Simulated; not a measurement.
# Nb2N, space group P-3m1: an all-electron equation of state

Computed with an electronic-structure code through its Python package.

Interactive session:
```pycon
>>> import dft as az
>>> from ase.eos import EquationOfState
>>> from ase.units import GPa
>>> import numpy as np
>>> OCCUPATIONS = "fermi_dirac"
>>> SMEARING_WIDTH = 0.05
>>> MESH = (10, 10, 6)
>>> vectors0 = np.array([
...     [3.15742, 0.0, 0.0],
...     [-1.57871, 2.734406, 0.0],
...     [0.0, 0.0, 4.856693],
... ])
>>> sites = [
...     ("Nb", (2 / 3, 1 / 3, 0.25242)),
...     ("Nb", (1 / 3, 2 / 3, 0.74758)),
...     ("N", (0.0, 0.0, 0.5)),
... ]
>>> def crystal_on(cell):
...     crystal = az.Crystal(lattice=az.Lattice.of(cell))
...     for symbol, position in sites:
...         crystal = crystal.atom(symbol, position)
...     return crystal
...
>>> volumes, energies = [], []
>>> for scale in np.linspace(0.92, 1.08, 5):
...     cell = vectors0 * scale ** (1 / 3)
...     base = crystal_on(cell).calculation()
...     base = base.occupations(OCCUPATIONS, width=SMEARING_WIDTH)
...     base = base.functional(az.Functional.LDA)
...     base = base.kpoints(*MESH)
...     base = base.pseudopotentials("all_electron", lapw=True)
...     data = base.run(threads=1, pin="off").report
...     volumes.append(abs(np.linalg.det(cell)) / len(sites))
...     energies.append(data["free_energy_ev"] / len(sites))
...     print(f"{scale:.3f} {volumes[-1]:9.4f} A^3/atom {energies[-1]:16.5f} eV/atom  (estimated basis error {1000 * data['lapw_basis_errors']['total_ev_per_atom']:.2f} meV/atom)")
...
0.920   12.8589 A^3/atom     -69718.42164 eV/atom  (estimated basis error 0.09 meV/atom)
0.960   13.4179 A^3/atom     -69718.42639 eV/atom  (estimated basis error 0.09 meV/atom)
1.000   13.9770 A^3/atom     -69718.39223 eV/atom  (estimated basis error 0.09 meV/atom)
1.040   14.5361 A^3/atom     -69718.32703 eV/atom  (estimated basis error 0.09 meV/atom)
1.080   15.0952 A^3/atom     -69718.23711 eV/atom  (estimated basis error 0.09 meV/atom)
>>> v0, e0, bulk = EquationOfState(volumes, energies, eos="birchmurnaghan").fit()
>>> print(f"V0 = {v0:.4f} A^3/atom, B0 = {bulk / GPa:.1f} GPa")
V0 = 13.1950 A^3/atom, B0 = 287.0 GPa
```

A third-order Birch-Murnaghan fit through the 5 points has its minimum at 13.19 Å³ an atom, 5.6 % below the typed cell, with a bulk modulus of 287 GPa and dB/dP = 4.4. From that minimum the energy rises by 8.0 meV an atom on the compressed side and 192.6 meV on the expanded side. The window is off centre, so dB/dP is rough.

What to keep in mind:
- All-electron totals depend on functional, relativistic treatment and basis; only differences at equal settings carry meaning.
- No spin polarisation was allowed.
- Shape and fractional positions are held along the curve, so the bulk modulus is an upper value where they are free to relax, by a factor of two or more in layered or hydrogen-bonded cells.
- The mesh is modest for a metal, so energies can be off by several to tens of meV an atom and pressures by half a GPa or more; differences at equal mesh fare better.
- This cell is a computed structure, which may not be the phase found in nature.
- Timing: 3.4 min on 1 thread of Arm Neoverse V2 (shared host), peak memory 0.67 GiB.
